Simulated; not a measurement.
# CSeN: input, output and frames of a trajectory

Method: DFT PBEsol, scalar-relativistic, plane waves, PAW. Settings: plane waves to 420 eV, k-mesh 2×2×1 (shifted by 0.5, 0.5, 0.0 steps), Fermi–Dirac smearing 0.043 eV. The mesh is coarse. No spin polarisation.

24 atoms, starting at 1.05 times the perfect crystal's volume (space group P2_12_12_1); Langevin thermostat at 500 K (friction 0.02 fs⁻¹), fixed cell; 93 steps of 2 fs. The run is short and not equilibrated.

Self-consistency was reached.

The run took 7 min on 4 threads of Arm Neoverse V1, with other jobs on the host, peak memory 1 GiB.

Command:
```bash
dft run input.yaml --threads 4 --pin off --max-ram 9216MiB --backend cpu --events-out ev --progress --plain --runs-dir out
```

Input:
```yaml
crystal:
  lattice:
    - [5.359283672, 0.0, 0.0]
    - [0.0, 6.5218809628, 0.0]
    - [0.0, 0.0, 15.601048006]
  atoms:
    - { symbol: C, position: [0.0890326048, 1.0257424089, -0.0239360178] }
    - { symbol: C, position: [0.373091027, -0.0162660954, 0.4825021305] }
    - { symbol: C, position: [0.8627455658, 0.4039003324, 0.473178459] }
    - { symbol: C, position: [-0.0593962274, 0.7048245558, 0.6827949449] }
    - { symbol: C, position: [0.714448621, 0.5428063959, 0.9560183164] }
    - { symbol: C, position: [0.375735085, -0.0469793838, 0.2422177797] }
    - { symbol: C, position: [0.9340997687, 0.2936751478, 0.7783319487] }
    - { symbol: C, position: [0.7328362546, 0.5841942654, 0.2847068521] }
    - { symbol: Se, position: [0.335528289, 0.1845431084, 0.1754074601] }
    - { symbol: Se, position: [0.4886406115, 0.4117457252, 0.8993309902] }
    - { symbol: Se, position: [0.8678683264, 0.7739343447, 0.342181843] }
    - { symbol: Se, position: [0.3462418426, 0.7335581798, 0.6603094599] }
    - { symbol: Se, position: [0.0987815252, 0.5099980189, 0.3894235437] }
    - { symbol: Se, position: [0.95867122, 1.1091841045, 0.0729371008] }
    - { symbol: Se, position: [0.6567327725, 0.1605639738, 0.8165760276] }
    - { symbol: Se, position: [0.4846413818, 0.0508132921, 0.5839629057] }
    - { symbol: "N", position: [0.1603871874, 1.075487547, 0.9109884587] }
    - { symbol: "N", position: [0.3567351704, -0.1852453418, 0.2927664368] }
    - { symbol: "N", position: [0.7452216681, 0.6557404012, 0.708187573] }
    - { symbol: "N", position: [0.6549857955, 0.4406156131, 0.243595522] }
    - { symbol: "N", position: [0.6773337212, 0.3727681006, 0.5149113525] }
    - { symbol: "N", position: [0.8153201005, 0.6915656849, -0.0390104386] }
    - { symbol: "N", position: [0.1050244326, 0.3968417567, 0.7861753088] }
    - { symbol: "N", position: [0.2622745882, -0.0179748587, 0.4184405695] }
basis:
  ecutwfc: 420
kpoints:
  mp_grid: { grid: [2, 2, 1], shift: [0.5, 0.5, 0.0] }
hamiltonian:
  xc: pbesol
scf:
  occupations: { method: fermi_dirac, width: 0.0431 }
  lower_state_search: "off"
  convergence: { dr2_threshold: 1.0e-07 }
output:
  forces: true
  stress: true
md:
  timestep: 2.0
  n_steps: 93
  ensemble: nvt_langevin
  temperature: 500.0
  initial_velocities: maxwell_boltzmann
  seed: 27240
  friction: 0.02
```

Output (its end):
```
...
  E_kinetic    = 2639.101226
  E_local      = -30057.038342  (includes V_loc(G=0)·N_el)
  E_nonlocal   = -4120.840433
  E_hartree    = 13762.197712
  E_xc         = -1644.990089
  E_vxc        = -1812.942884  (∫ρ·V_xc dr)
  E_paw        = -16692.007859  (= ΣΔE_a)
  E_vpaw       = 1521.176622  (= ΣTr[D̂ρ^β])
  E_aug_tail   = -0.003896  (compensation charges beyond the density's cutoff)
  E_ewald      = -12272.531477
  E_core_change = 8.461198  (= ΣΔE_core)
  E_smearing   = -0.000002  (= −TS)
  E_closure    = 0.000000  (closes the sum)
  Σ components = -48377.651962   (vs F -48377.651962, Δ=0.00e0)
--- Forces (eV/Å), atoms counted from 1 ---
  atom   1  C      0.97149600     0.70542258    -0.16416071
  atom   2  C     -0.84586771     0.93800745     0.35541610
  atom   3  C      0.95535962     0.83482708    -1.44137374
  atom   4  C      1.97486941     0.06259668    -0.25586603
  atom   5  C      0.37679979     0.31781442     0.42802080
  atom   6  C      0.99930839    -3.37946255     1.34132824
  atom   7  C     -0.37154021     0.08608737     1.04663118
  atom   8  C     -1.49140979    -4.35999528    -1.33375456
  atom   9  Se     0.50654480     0.82953910    -0.06773580
  atom  10  Se     0.10732460    -0.28350792     0.24900447
  atom  11  Se     1.04647228     2.03113955     1.85598919
  atom  12  Se    -0.72758588     0.96797126    -0.41524679
  atom  13  Se    -1.08183410     0.03753266     0.54542927
  atom  14  Se    -1.64379340    -0.65437185    -0.37032494
  atom  15  Se     0.14258586     0.06084053    -0.66325259
  atom  16  Se    -0.04149204    -1.27154542     0.68288959
  atom  17  N     -0.51349025    -0.54534447     0.32950049
  atom  18  N     -0.74035913     2.28045991    -1.10848837
  atom  19  N     -0.71027114    -0.29623132     0.37128843
  atom  20  N      1.08309346     2.44691866     0.31351777
  atom  21  N     -0.19494692    -0.02094533     0.12176666
  atom  22  N     -0.75615078    -0.03254770    -0.70715507
  atom  23  N      0.59733818     0.09455613    -0.56468133
  atom  24  N      0.35741742    -0.84971268    -0.54858543
  max |Σ_I F_I| component: 1.57e-4 eV/Å
--- Stress (GPa, compression-positive) ---
        1.152722       0.032748       0.632811
        0.032748      -0.272089       0.830313
        0.632812       0.830313      -0.521009
  P = ⅓ Tr σ = 0.1199 GPa (1.199 kbar)
--- MD trajectory: 93 steps, t = 0.0 → 186.0 fs ---
  final state: T = 493.8 K   F+E_penalty+E_count = -48377.65196243 eV   E_kin = 1.532022 eV
```

Frames along the run (Å, eV/Å; dE is the potential energy from the first frame):

```xyz
24
Lattice="5.359 0.000 0.000 0.000 6.522 0.000 0.000 0.000 15.601" Properties=species:S:1:pos:R:3:forces:R:3 pbc="T T T" time_fs=0.00 dE_eV=0.0000 T_K=479
C     0.477    6.690   -0.373   -0.591   -0.215    2.818
C     2.000   -0.106    7.528   -0.591    0.144   -0.798
C     4.624    2.634    7.382   -2.156    0.402    0.490
C    -0.318    4.597   10.652    2.217    0.789   -0.935
C     3.829    3.540   14.915   -1.063   -4.503   -0.412
C     2.014   -0.306    3.779   -0.743   -1.573    0.958
C     5.006    1.915   12.143   -2.202   -1.333    0.624
C     3.927    3.810    4.442   -3.599   -6.014   -4.631
Se    1.798    1.204    2.737   -0.512   -0.254   -0.673
Se    2.619    2.685   14.031   -3.510   -0.873   -0.788
Se    4.651    5.048    5.338    0.521    3.791    2.000
Se    1.856    4.784   10.302   -1.456    0.139    0.681
Se    0.529    3.326    6.075    1.139   -1.750    2.229
Se    5.138    7.234    1.138   -0.488    0.044    3.257
Se    3.520    1.047   12.739    0.054   -1.419   -0.653
Se    2.597    0.331    9.110    0.244   -0.319    2.520
N     0.860    7.014   14.212    2.111   -0.157   -4.776
N     1.912   -1.208    4.567    0.787    1.883   -2.729
N     3.994    4.277   11.048   -0.534    0.131   -0.245
N     3.510    2.874    3.800    1.238    2.538    1.707
N     3.630    2.431    8.033    3.009    0.379   -1.796
N     4.370    4.510   -0.609    4.176    6.417    1.756
N     0.563    2.588   12.265    2.702    1.521   -0.619
N     1.406   -0.117    6.528   -0.753    0.232    0.015
24
Lattice="5.359 0.000 0.000 0.000 6.522 0.000 0.000 0.000 15.601" Properties=species:S:1:pos:R:3:forces:R:3 pbc="T T T" time_fs=24.00 dE_eV=-2.3852 T_K=1139
C     0.621    6.573   -0.394    0.588    1.519   -2.804
C     1.975   -0.141    7.554   -0.593    1.023   -0.074
C     4.541    2.897    7.274   -1.050   -1.418    0.650
C    -0.198    4.738   10.650   -2.659   -1.752   -0.005
C     3.959    3.563   14.957   -0.059    0.948   -0.898
C     2.038   -0.412    3.595   -0.472    1.317   -0.883
C     4.987    1.834   12.306    1.373    1.546    0.206
C     3.708    3.610    4.358    1.692    4.198    2.408
Se    1.802    1.189    2.697   -0.487   -0.219   -1.005
Se    2.539    2.736   13.930    0.213    1.259    0.828
Se    4.632    5.100    5.344   -0.990   -1.981   -0.956
Se    1.760    4.820   10.365   -0.920    0.171    0.391
Se    0.554    3.269    6.115    0.270    0.505    0.611
Se    5.191    7.212    1.190    0.884   -0.539    0.209
Se    3.452    0.957   12.758    0.110   -0.770   -0.069
Se    2.616    0.353    9.242   -0.922   -0.861   -0.227
N     0.928    6.658   14.041   -0.369   -0.885    3.588
N     1.962   -1.328    4.305    0.083   -0.836    0.125
N     4.094    4.182   10.863    4.102    2.493   -0.869
N     3.576    2.701    3.680   -0.492   -2.765   -1.617
N     3.639    2.438    7.892    1.260    0.771   -0.694
N     4.534    4.568   -0.388   -0.757   -1.910    0.261
N     0.551    2.580   12.259   -1.095   -1.607   -0.266
N     1.381   -0.112    6.536    0.290   -0.209    1.091
24
Lattice="5.359 0.000 0.000 0.000 6.522 0.000 0.000 0.000 15.601" Properties=species:S:1:pos:R:3:forces:R:3 pbc="T T T" time_fs=46.00 dE_eV=-2.7626 T_K=699
C     0.631    6.768   -0.536   -0.125   -0.384    1.866
C     1.894    0.076    7.727   -0.173   -0.297   -0.177
C     4.440    2.944    7.197    0.131   -1.804    1.068
C    -0.064    4.745   10.402    3.429    3.294   -1.643
C     3.979    3.627   14.791   -0.964   -0.711   -0.111
C     1.958   -0.439    3.435    1.130   -3.359    1.958
C     4.854    1.943   12.524    0.181   -1.163   -0.752
C     3.852    3.693    4.310    0.021   -3.914   -2.079
Se    1.777    1.178    2.648   -0.170    0.628   -0.693
Se    2.502    2.848   13.878    0.152    0.655    0.225
Se    4.557    5.053    5.318    0.594   -0.496   -0.037
Se    1.664    4.874   10.452    3.373    0.074   -0.165
Se    0.600    3.243    6.174   -0.778    0.955    0.538
Se    5.276    7.194    1.218    0.254   -0.027   -1.190
Se    3.353    0.882   12.746    0.446    1.015    0.628
Se    2.563    0.332    9.341    0.141    0.519    1.554
N     0.961    6.179   14.111    0.291    0.540   -0.204
N     2.216   -1.446    4.063   -1.735    3.585   -2.075
N     4.386    4.179   10.718   -6.384   -3.042    1.587
N     3.736    2.628    3.736    0.229    3.193    1.760
N     3.665    2.420    7.926    0.726    0.962   -1.051
N     4.551    4.378   -0.121    0.113   -0.277   -0.035
N     0.551    2.363   12.245   -0.220    0.061    0.220
N     1.351   -0.144    6.728   -0.661   -0.008   -1.191
24
Lattice="5.359 0.000 0.000 0.000 6.522 0.000 0.000 0.000 15.601" Properties=species:S:1:pos:R:3:forces:R:3 pbc="T T T" time_fs=70.00 dE_eV=-3.5299 T_K=627
C     0.717    6.632   -0.356    1.737   -1.704   -2.336
C     1.780    0.026    7.783    0.736    0.359    1.497
C     4.606    2.693    7.335    0.054    0.616   -0.406
C    -0.231    4.912   10.312   -1.605   -3.351    2.090
C     3.817    3.520   14.882    2.718    1.311    2.352
C     2.002   -0.369    3.370   -0.547    3.730   -2.209
C     4.829    1.653   12.365    0.898    0.343   -0.022
C     3.972    3.593    4.234    0.893    4.434    2.308
Se    1.778    1.236    2.572    0.960    1.129   -0.075
Se    2.483    2.984   13.870   -1.619   -0.694   -1.399
Se    4.497    5.011    5.291    0.527   -0.754   -0.023
Se    1.751    4.927   10.474   -1.205   -0.373   -0.128
Se    0.582    3.306    6.241    0.345    0.422    0.265
Se    5.409    7.183    1.196   -2.147    0.244    0.512
Se    3.252    0.883   12.780   -0.390    0.288    0.613
Se    2.553    0.344    9.458   -0.521    0.506   -0.702
N     1.127    6.098   14.263   -0.602    1.147    1.450
N     2.180   -1.329    3.934    0.338   -3.937    2.373
N     4.243    4.138   10.681    3.046    3.390   -1.675
N     3.777    2.553    3.854   -1.096   -4.989   -2.341
N     3.615    2.571    7.938   -0.255   -0.676    0.377
N     4.575    4.078    0.016   -1.299   -1.132   -1.276
N     0.509    2.182   12.244   -0.373   -0.211   -0.241
N     1.127   -0.060    6.832   -0.593   -0.100   -1.005
24
Lattice="5.359 0.000 0.000 0.000 6.522 0.000 0.000 0.000 15.601" Properties=species:S:1:pos:R:3:forces:R:3 pbc="T T T" time_fs=92.00 dE_eV=-3.8410 T_K=714
C     0.884    6.313   -0.263   -0.468    1.532    0.493
C     1.677    0.032    7.847    0.720    0.787    1.445
C     4.680    2.681    7.568    0.519    0.924   -1.470
C    -0.117    4.902   10.551    5.365    2.504   -0.177
C     3.942    3.369   15.038   -3.674   -1.430   -3.430
C     2.133   -0.309    3.346   -0.839   -3.280    1.690
C     4.862    1.472   12.281   -0.317    0.556    0.426
C     3.997    3.391    4.264   -0.667   -0.837   -0.466
Se    1.849    1.322    2.507    0.741    0.120   -0.080
Se    2.474    3.052   13.839    1.100   -0.286    0.281
Se    4.506    4.960    5.275   -0.222   -1.934   -0.582
Se    1.763    4.939   10.482   -0.038   -0.878    0.539
Se    0.565    3.377    6.337    0.236   -0.160    0.810
Se    5.414    7.215    1.191   -0.496   -1.245   -0.674
Se    3.184    0.948   12.842    0.253   -0.138    0.197
Se    2.537    0.375    9.507   -0.813    0.361   -1.031
N     1.279    6.243   14.239    0.046   -0.824    0.164
N     2.043   -1.396    3.880    0.520    3.713   -1.744
N     4.265    4.351   10.503   -4.951   -2.215    0.068
N     3.692    2.375    3.718    1.060    2.102    1.361
N     3.657    2.436    8.062   -0.436   -0.568    0.661
N     4.632    3.817    0.220    2.539    1.353    2.619
N     0.531    2.014   12.179    0.261    0.145   -0.306
N     0.958    0.079    6.937   -0.438   -0.301   -0.792
24
Lattice="5.359 0.000 0.000 0.000 6.522 0.000 0.000 0.000 15.601" Properties=species:S:1:pos:R:3:forces:R:3 pbc="T T T" time_fs=116.00 dE_eV=-4.2215 T_K=633
C     0.931    6.490   -0.267   -0.121    0.284   -1.830
C     1.520    0.186    7.962   -0.377    0.072   -0.599
C     4.593    2.844    7.602   -1.011   -1.802    1.302
C     0.013    4.904   10.561   -3.491   -0.850   -1.296
C     3.832    3.271   15.058    0.447    0.481    0.904
C     2.249   -0.297    3.298    0.351    5.676   -2.547
C     4.843    1.475   12.373   -0.679    0.271    0.260
C     3.968    3.282    4.297    0.429    1.627    0.570
Se    1.966    1.363    2.468    0.089   -0.153   -0.307
Se    2.483    3.091   13.819    0.076    0.238   -0.074
Se    4.510    4.800    5.197   -0.239   -0.261    0.043
Se    1.811    4.954   10.488    0.900   -1.037    0.598
Se    0.580    3.416    6.445   -0.391   -0.088    0.650
Se    5.408    7.239    1.190    0.425   -0.810   -0.291
Se    3.110    1.010   12.917    1.206   -0.601   -0.147
Se    2.461    0.435    9.466    0.404    0.548    0.837
N     1.272    6.250   14.213   -0.610   -0.116    2.491
N     1.965   -1.291    3.738   -0.660   -5.324    2.474
N     4.268    4.512   10.309    2.644    1.307    1.088
N     3.735    2.329    3.689   -0.019   -1.382   -0.405
N     3.858    2.235    8.326    1.625    1.981   -2.038
N     4.592    3.522    0.326   -0.759   -0.199   -1.011
N     0.566    1.841   12.138   -0.101    0.312   -0.255
N     0.822    0.126    7.027   -0.141   -0.172   -0.418
24
Lattice="5.359 0.000 0.000 0.000 6.522 0.000 0.000 0.000 15.601" Properties=species:S:1:pos:R:3:forces:R:3 pbc="T T T" time_fs=140.00 dE_eV=-4.2333 T_K=518
C     0.893    6.753   -0.274   -0.324   -0.214    0.670
C     1.224    0.241    7.940    1.132    0.084   -0.208
C     4.590    2.706    7.492    1.156    0.575   -0.425
C    -0.003    4.982   10.344    1.896    0.288    0.505
C     3.677    3.259   15.157    0.366   -0.084   -0.009
C     2.178   -0.165    3.208   -0.527   -4.187    2.343
C     4.734    1.701   12.506   -0.999   -0.762   -0.116
C     4.040    3.234    4.212   -0.682   -3.016   -0.622
Se    2.037    1.394    2.374    0.063    1.423   -0.516
Se    2.478    3.140   13.805   -0.882    0.356   -0.209
Se    4.486    4.687    5.146    0.396    0.897    0.618
Se    1.876    4.930   10.514   -0.601   -0.223   -0.509
Se    0.605    3.366    6.536    0.119    0.421   -0.863
Se    5.448    7.231    1.202   -1.044    0.367    1.451
Se    3.098    1.027   12.968    0.410   -0.151    0.292
Se    2.484    0.491    9.424   -1.603   -0.592   -1.148
N     1.258    6.196   14.387    0.938   -0.934   -2.204
N     2.082   -1.219    3.792    0.711    2.943   -1.596
N     4.252    4.645   10.376   -1.228    0.147    0.072
N     3.782    2.132    3.838    0.599    1.983    0.289
N     3.942    2.351    8.376   -1.540   -0.565    0.928
N     4.517    3.299    0.370   -0.090    0.465    0.215
N     0.437    1.885   12.087    1.259    0.746   -0.424
N     0.654    0.137    6.908    0.475    0.032    1.468
24
Lattice="5.359 0.000 0.000 0.000 6.522 0.000 0.000 0.000 15.601" Properties=species:S:1:pos:R:3:forces:R:3 pbc="T T T" time_fs=162.00 dE_eV=-4.4142 T_K=635
C     0.931    6.603   -0.270   -1.546    0.504    1.939
C     1.330    0.287    7.895   -0.275   -0.174    0.177
C     4.763    2.638    7.652   -1.986    0.120    1.160
C     0.126    5.018   10.273   -2.746   -0.135    1.107
C     3.774    3.299   15.103   -0.024   -0.059    0.372
C     2.183   -0.145    3.253   -0.226    3.907   -2.251
C     4.597    1.832   12.377    2.143   -0.152   -0.751
C     4.122    3.004    4.199    0.386    2.597    1.597
Se    2.063    1.436    2.275    0.301   -0.228    0.934
Se    2.441    3.157   13.774   -0.003    0.526    0.786
Se    4.451    4.607    5.088    0.385   -0.907    0.379
Se    1.926    4.886   10.507    0.393    0.198   -0.836
Se    0.600    3.293    6.561    1.542    1.047   -1.714
Se    5.459    7.241    1.330    0.024   -0.949   -1.785
Se    3.067    1.049   13.004    0.328   -0.283   -0.120
Se    2.410    0.496    9.332    0.452   -0.448    0.577
N     1.247    6.182   14.296    0.421   -0.398   -0.720
N     2.338   -1.139    3.775    0.520   -3.564    1.875
N     4.307    4.936   10.418    2.243    0.435   -0.481
N     3.775    1.939    3.937   -0.159   -1.923   -1.097
N     3.859    2.474    8.382    0.053   -0.257   -0.185
N     4.546    3.338    0.395   -0.791    0.370   -0.958
N     0.334    2.120   12.031   -1.518    0.087    0.410
N     0.501    0.219    7.072    0.082   -0.314   -0.416
24
Lattice="5.359 0.000 0.000 0.000 6.522 0.000 0.000 0.000 15.601" Properties=species:S:1:pos:R:3:forces:R:3 pbc="T T T" time_fs=186.00 dE_eV=-4.1459 T_K=494
C     0.642    6.419   -0.232    0.971    0.705   -0.164
C     1.271    0.133    7.833   -0.846    0.938    0.355
C     4.687    2.740    7.800    0.955    0.835   -1.441
C     0.046    5.018   10.476    1.975    0.063   -0.256
C     3.738    3.328   15.097    0.377    0.318    0.428
C     2.225    0.006    3.287    0.999   -3.379    1.341
C     4.548    1.750   12.085   -0.372    0.086    1.047
C     4.142    3.000    4.302   -1.491   -4.360   -1.334
Se    2.076    1.472    2.259    0.507    0.830   -0.068
Se    2.426    3.207   13.789    0.107   -0.284    0.249
Se    4.472    4.521    5.054    1.046    2.031    1.856
Se    1.942    4.840   10.479   -0.728    0.968   -0.415
Se    0.670    3.292    6.564   -1.082    0.038    0.545
Se    5.484    7.198    1.357   -1.644   -0.654   -0.370
Se    3.071    1.045   13.016    0.143    0.061   -0.663
Se    2.396    0.480    9.218   -0.041   -1.272    0.683
N     1.232    6.273   14.363   -0.513   -0.545    0.330
N     2.457   -1.040    3.819   -0.740    2.280   -1.108
N     4.290    5.277   10.299   -0.710   -0.296    0.371
N     3.797    1.910    3.940    1.083    2.447    0.314
N     3.753    2.541    8.467   -0.195   -0.021    0.122
N     4.555    3.477    0.334   -0.756   -0.033   -0.707
N     0.132    2.416   11.931    0.597    0.095   -0.565
N     0.343    0.331    7.137    0.357   -0.850   -0.549
```